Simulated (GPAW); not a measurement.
Set up this calculation in GPAW 26.7.0, as an ASE script.

```yaml
Task: band structure
Functional: PBE
Potentials_or_basis: PAW data sets generated in the run's folder for this functional
Cutoff: 600 eV
Basis: pw
k_mesh: 6 × 6 × 4
Occupations: fermi-dirac, width 0.05 eV
Spin: no spin polarisation
Maxiter: 150
Band_path: GMKGALHA,LM,KH
Band_points: 80
```

The structure of Te2Pd (Merenskyite) lies in Te2Pd.xyz:

```xyz
3
Lattice="4.0365000000 0.0000000000 0.0000000000 -2.0182500000 3.4957115424 0.0000000000 0.0000000000 0.0000000000 5.1262000000" Properties=species:S:1:pos:R:3 pbc="T T T"
Te     2.0182500002      1.1652371807      3.8446500000
Te    -0.0000000002      2.3304743617      1.2815500000
Pd     0.0000000000      0.0000000000      0.0000000000
```

The input as run:

run.py

```python
from ase.dft.bandgap import bandgap
from ase.io import read, write
from ase.units import GPa
from gpaw import GPAW, PW, setup_paths

setup_paths.insert(0, '.')

atoms = read('Te2Pd.xyz')

calc = GPAW(mode=PW(600),
            xc='PBE',
            kpts={'size': (6, 6, 4), 'gamma': True},
            occupations={'name': 'fermi-dirac', 'width': 0.05},
            nbands=26,
            convergence={'density': 1e-05, 'energy': 1e-05},
            maxiter=150,
            txt='gpaw.txt')
atoms.calc = calc
energy = atoms.get_potential_energy()
forces = atoms.get_forces()
stress = atoms.get_stress()
calc.write('gs.gpw')
write('result.traj', atoms)
print(f'Energy: {energy:.6f} eV')
print('Forces (eV/A):')
print(forces.round(4))
print('Stress (GPa):', (stress / GPa).round(3))
print('Fermi level:', round(calc.get_fermi_level(), 4), 'eV')
print(f'Gap: {bandgap(calc)[0]:.4f} eV, direct: {bandgap(calc, direct=True)[0]:.4f} eV')

path = atoms.cell.bandpath('GMKGALHA,LM,KH', npoints=80, eps=1e-4)
bs_calc = calc.fixed_density(kpts=path, symmetry='off', nbands=42,
                             convergence={'bands': 'CBM+6.0', 'eigenstates': 1e-6}, txt='bands.txt')
bs = bs_calc.band_structure()
bs.write('bs.json')
print(f'Gap on the path: {bandgap(bs_calc)[0]:.4f} eV')
```

Potentials or basis: PAW data sets generated in the run's folder for this functional, pw.

Launch:

```sh
$ gpaw-setup -f PBE Pd Te
$ OMP_NUM_THREADS=1 python run.py
```

It gave:

```json
{
  "Pressure": "6.2 GPa",
  "Largest force": "0.914 eV/Å",
  "Band gap along the path": "none (metal or under the smearing width)"
}
```

Caveat: spin-orbit coupling is left out, which moves the levels of the heavy elements; the cell's inner coordinates are idealised or old, which leaves forces on the atoms.

Wall time 64 s on 1 thread of Intel(R) Xeon(R) 6975P-C (Granite Rapids), with other jobs on the host, peak memory 0.38 GiB.
